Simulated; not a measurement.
**Ta2Cd2O7 with Ga replacing Cd: Gradients around a point defect**

Defect: Ga replacing Cd, cell charge +1, 22 atoms; a cell of Ta2Cd2O7 (space group Fd-3m) built from a structure deposited in the COD, with all atoms left at the host's positions.

Space group R-3m:H (No. 166); a = 7.3398, c = 17.9787 Å, γ = 120.00°.

```csv
site,Wyckoff,site symmetry,x,y,z
Ta1,3b,-3m,0.0000,0.0000,0.5000
Ta2,9e,.2/m,0.8333,0.1667,0.6667
Ga,3a,-3m,0.0000,0.0000,0.0000
Cd,9d,.2/m,0.1667,0.8333,0.8333
O9,6c,3m,0.0000,0.0000,0.8750
O11,18h,.m,0.8000,0.2000,0.7750
O12,18h,.m,0.1333,0.2667,0.6917
```

One atom of each set is listed; the run and its k-mesh use a cell of 22 atoms with edges of 7.34, 7.34, 7.34 Å.

Level of theory: DFT, PBE, plane waves and PAW, scalar-relativistic, 420 eV cutoff, Γ-centred 3×3×3 k-points, Fermi–Dirac smearing 0.01 eV, cell charge +1.

V_zz is the principal component of the electric field gradient with the largest magnitude, η = (V_xx − V_yy)/V_zz and C_Q = eQV_zz/h.

Moments used: Q(69Ga) = 171.0 mb; Q(17O) = -25.58 mb; Q(181Ta) = 3170 mb. A dash for C_Q marks nuclei without such a moment.

The last gradient column comes from a run on the pure host: its own cell of 22 atoms at the same lattice, PBE, 4×4×4 k-points, atoms as given. Small differences can come from the two k-meshes. The host run has forces up to 0.9 eV/Å, so its positions are off equilibrium and its gradients hang on them.

(1) What gradients do the nuclei at and around the defect feel?

Results:

(1) The run is not spin-polarised.

| site | atoms alike | distance (Å) | V_zz (10²¹ V/m²) | η | C_Q (MHz) | V_zz (η) in the pure host |
| --- | --- | --- | --- | --- | --- | --- |
| Ga | 1 | 0.00 | -9.00 | 0.00 | -37.2 | Cd -14.26 (0.00) |
| O9 | 2 | 2.25 | 9.35 | 0.00 | -5.78 | 0.00 |
| O12 | 6 | 2.58 | 2.01 | 0.33 | -1.25 | -1.09 (0.88) |
| Ta2 | 3 | 3.67 | 19.74 | 0.09 | 1513 | 19.01 (0.00) |
| Cd | 3 | 3.67 | -11.93 | 0.12 | – | -14.26 (0.00) |
| O11 | 6 | 4.18 | 1.28 | 0.75 | -0.793 | -1.09 (0.88) |
| Ta1 | 1 | 5.19 | 19.62 | 0.00 | 1504 | 19.01 (0.00) |

Against the pure host, among the host's own atoms, the gradient tensor moves most on O9 at 2.25 Å, by 9.35 along its most changed direction (V_zz from 0.00 to 9.35); on Ta1, the farthest listed (5.19 Å), it moves by 0.60. On O12 and O11 the largest value lies along another axis than in the host, so the two V_zz can't be compared directly.

The impurity has 8 O at 2.25–2.58 Å.

The defect repeats with the cell of 22 atoms, so it feels its images. Ta2, Cd, O11 and Ta1 lie about as near to a second image as to the first, so V_zz and η there (zeros too) aren't those beside a lone defect. A uniform background compensates the cell's charge. Without spin–orbit coupling the gradients at and beside Ta can be off by some per cent, at some sites by more. The neighbours have not yet relaxed around the defect (largest force 2.1 eV/Å), and relaxing can change the values around it severalfold.

Timing: of two timed runs behind this (inputs of 22 atoms), the shorter took 17 s of wall time and the longer 26 s, on 1 to 4 threads of Arm Neoverse N1 or Arm Neoverse V2. Launch command of the longer: `dft run input.yaml --threads 1 --pin off --max-ram 2560MiB --backend cpu --events-out ev --progress --plain --runs-dir out`. The machines were shared with other jobs. The program was a development build.
